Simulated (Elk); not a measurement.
# NiTe2: near-edge spectrum at the Ni L3 edge

```
Ni Te
1.0
     3.86741    0.00000    0.00000
    -1.93371    3.34928    0.00000
     0.00000    0.00000    5.36185
Ni Te
1 2
Direct
  0.00000 0.00000 0.00000
  0.33333 0.66667 0.24192
  0.66667 0.33333 0.75808
```

Atoms are numbered in the order listed.

The cell is the one relaxed in the Materials Project (mp-2578), not relaxed further here; entries there can be hypothetical.

Spin polarisation is left out, and whether a magnetic state lies lower isn't shown here.

Method: DFT, PBE, all-electron APW+lo, Dirac cores, scalar-relativistic bands with second-variational spin-orbit coupling (Elk 11.2.3 with local patches).

The runs use a Γ-centred 9×9×6 k mesh, Fermi–Dirac smearing of 0.272 eV, R·Kmax = 8 on the mean sphere radius, lmax = 10, no spin polarisation; no run of a second program bears this one out, and levels, gaps and moments can depend on Elk's basis and start; Elk's second-variational spin–orbit coupling lacks p1/2 local orbitals, so p splittings of heavy atoms come out low, by 10 to 20 %.

The Ni 2p shell is put among the bands by a local orbital, and Im ε is summed over dipole transitions between independent particles: no core hole and no many-body shifts, Lorentzian width 0.27 eV, then smoothed by a Gaussian of σ = 0.45 eV. The mean is that of the xx, yy and zz components. Energies count from the threshold (the core level to the lowest empty state), 831 eV on the Kohn–Sham scale; measured edges lie higher. Transitions from the deeper spin–orbit partner start 17.3 eV higher and lie outside the range shown. Heights depend on the basis, and the smearing of the occupations adds weight just under the threshold. Peak positions grow less certain, by 1 to 2 eV, past some 12 eV over an onset, and fine ripples come from the finite k mesh.

Intensity scaled to 100 at the maximum of the mean:

| E − threshold (eV) | mean | E ∥ x | E ∥ y | E ∥ z |
| --- | --- | --- | --- | --- |
| -1.4 | 9 | 9 | 9 | 9 |
| -0.3 | 45 | 44 | 44 | 48 |
| 0.8 | 99 | 98 | 98 | 101 |
| 2.0 | 58 | 60 | 60 | 54 |
| 3.1 | 16 | 17 | 17 | 12 |
| 4.2 | 17 | 20 | 20 | 13 |
| 5.3 | 18 | 18 | 18 | 17 |
| 6.4 | 16 | 16 | 16 | 17 |
| 7.5 | 19 | 18 | 18 | 21 |
| 8.7 | 20 | 20 | 20 | 21 |
| 9.8 | 19 | 19 | 19 | 19 |
| 10.9 | 19 | 19 | 19 | 19 |
| 12.0 | 20 | 20 | 20 | 20 |
| 13.1 | 18 | 17 | 17 | 19 |
| 14.2 | 18 | 17 | 17 | 18 |
| 15.4 | 18 | 18 | 18 | 18 |

Problem. List the distinct peaks of the mean spectrum (prominence of 5 units or more within this range), on the full energy grid.

Solution. 1.0 eV (100).

Run time: the Elk run behind this (3 atoms in its input) took 23 min of wall time on one thread (processor not recorded).
